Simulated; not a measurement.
## KSbS2: what symmetry allows forces and stress to be

```
K Sb S
1.0
     4.66003   -4.82865   -0.00651
     4.66003    4.82865   -0.00651
    -3.86339    0.00000    6.07129
K Sb S
2 2 4
Direct
  0.85905 0.14095 0.75000
  0.14409 0.85591 0.25000
  0.59130 0.40870 0.25000
  0.40466 0.59534 0.75000
  0.21706 0.36299 0.27232
  0.63701 0.78294 0.22768
  0.36253 0.21571 0.76039
  0.78429 0.63747 0.73961
```

Theory: DFT PBE, scalar-relativistic, plane waves, PAW.

Settings: cutoff 420 eV, Γ-centred mesh 6×6×6 on the computed 8-atom cell, Gaussian smearing of 0.02 eV; no spin polarisation.

This distorted cell has space group C2, with 2 operations.

Question: Without a calculation: in which directions can each atom feel a force?

Answer: A force must be left unchanged by every operation that keeps its atom in place, so it lies in the space that those operations leave fixed. Atoms that the group maps onto each other feel forces of one size.
```tsv
atom	site symmetry	operations at the site	equivalent to atom	allowed force (Cartesian)
K1	2	2	1	along (0.00, 1.00, 0.00)
K2	2	2	2	along (0.00, 1.00, 0.00)
Sb3	2	2	3	along (0.00, 1.00, 0.00)
Sb4	2	2	4	along (0.00, 1.00, 0.00)
S5	1	1	5	any direction
S6	1	1	5	any direction
S7	1	1	7	any direction
S8	1	1	7	any direction
```

That leaves 10 independent force components of 24, tied by 1 condition that the forces sum to zero, so 9 remain. A relaxation in this cell that keeps the symmetry moves the atoms in these directions alone.

Question: And the stress tensor?

Answer: It must be invariant under the point group, which leaves 4 independent components: yz, xy vanish.

Question: Do the computed values obey this?

Answer: Yes. Forces (eV/Å):
```
K1   0.000  0.054  0.000
K2   0.000 -0.050  0.000
Sb3  0.000  1.443  0.000
Sb4  0.000 -1.591  0.000
S5   0.900 -0.480  0.393
S6  -0.900 -0.480 -0.393
S7   0.754  0.552  0.653
S8  -0.754  0.552 -0.653
```

Stress (GPa, compression positive, xx yy zz yz xz xy): -4.69 -3.28 -3.71 0.00 -0.29 0.00. The program imposes the same operations on density, forces and stress, so this confirms the analysis and is no independent test of the calculation.

Cost: 1 run of about 1.2 core-minutes, on Arm Neoverse V2 (shared hosts).